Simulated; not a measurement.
## RbH (Fm-3m): the band gap by level of theory

All numbers come from a PAW code. No magnetic order and no zero-point or thermal motion.

Structure: RbH (started from an entry of an open crystallographic database) with hydrogen sites as listed, at its r2SCAN minimum. It is cubic, Fm-3m (No. 225); a = 6.004 Å in the conventional setting, 27.06 Å³ an atom. Rb has 6 H at 3.00 Å; H has 6 Rb at 3.00 Å.

```
Rb H
1.0
     0.00000    3.00215    3.00215
     3.00215    0.00000    3.00215
     3.00215    3.00215    0.00000
Rb H
1 1
Direct
  0.00000 0.00000 0.00000
  0.50000 0.50000 0.50000
```

Relaxed lattice by functional, symmetry kept:
```tsv
functional	k mesh	a (Å)	volume (Å³/atom)
PBE	6×6×6	6.044	27.60
r2SCAN	6×6×6	6.004	27.06
PBEsol	6×6×6	5.923	25.98
LDA	6×6×6	5.791	24.27
HSE06	4×4×4	6.015	27.20
```

Gaps on the r2SCAN cell, each the least over its mesh and the special points:
```tsv
level	k mesh	gap (eV)	kind	edges	least direct gap (eV)	rough cost
LDA	8×8×8	2.53	direct	L	2.53	0.7 core-seconds
PBE	8×8×8	2.91	direct	L	2.91	1 core-seconds
PBE+SOC	8×8×8	2.91	direct	L	2.91	4 core-seconds
r2SCAN	8×8×8	3.32	direct	L	3.32	1.9 core-seconds
HSE06	6×6×6	3.91	direct	L	3.91	30 core-seconds
HSE06+SOC	4×4×4	3.91	direct	L	3.91	40 core-seconds
DDH-PBE0	6×6×6	5.36	direct	L	5.36	40 core-seconds
PBE0	6×6×6	4.63	direct	L	4.63	40 core-seconds
r2SCAN0	6×6×6	4.84	direct	L	4.84	50 core-seconds
Hartree-Fock	6×6×6	10.22	direct	L	10.22	50 core-seconds
G0W0@PBE (161 empty bands, 120 eV, 4×4×4)	4×4×4	5.00	–	L (mesh)	–	9 core-seconds
G0W0@PBE (400 empty bands, 220 eV, 4×4×4)	4×4×4	5.07	–	L (mesh)	–	70 core-seconds
```
PBE: smearing of 0.02 eV; the others have fixed occupations.
Wave cutoffs: 420 eV, 500 eV (r2SCAN, r2SCAN0).
The G0W0 gap is PBE's gap over the path plus the quasiparticle shift read on the mesh. G0W0 values are finite-basis, finite-mesh values.
Costs come from shared machines and give only the order; PBE's includes the band path.

The HSE06 gap is direct at L: 3.91 eV. Spin-orbit coupling changes the PBE gap by 0.00 eV, to 2.91 eV.

Taking G0W0@PBE (400 empty bands, 220 eV, 4×4×4), 5.07 eV, as the yardstick (a computed one, not at the basis limit), r2SCAN0 comes nearest, -0.23 eV off, at about 26 times r2SCAN's cost; G0W0 itself took about 40 times r2SCAN's cost. The others: DDH-PBE0 +0.29, PBE0 -0.44, HSE06 -1.16, r2SCAN -1.75, PBE -2.16, LDA -2.54, Hartree-Fock +5.15 eV. The yardstick's own error is a tenth of an eV or more. r2SCAN covers 41 % of the step from PBE to HSE06, while HSE06 needs about 18 times r2SCAN's cost (on a coarser mesh). All these functionals give a gap of the same kind, direct.

On the PBEsol cell (a = 5.923 Å), with PBEsol: The optical mode at Γ lies at 433 cm⁻¹ without the longitudinal term. With the long-range field the highest mode reaches 728 cm⁻¹. The clamped-ion dielectric constant comes out as 2.96 in all directions. With the ions relaxed, ε⁰ is 8.4 in all directions. Born charges, averaged over directions: Rb +1.03, H -1.03 e.

Only the levels marked +SOC include spin-orbit coupling.

The meshes of the hybrids are coarse, so their gaps aren't converged to the digits shown.
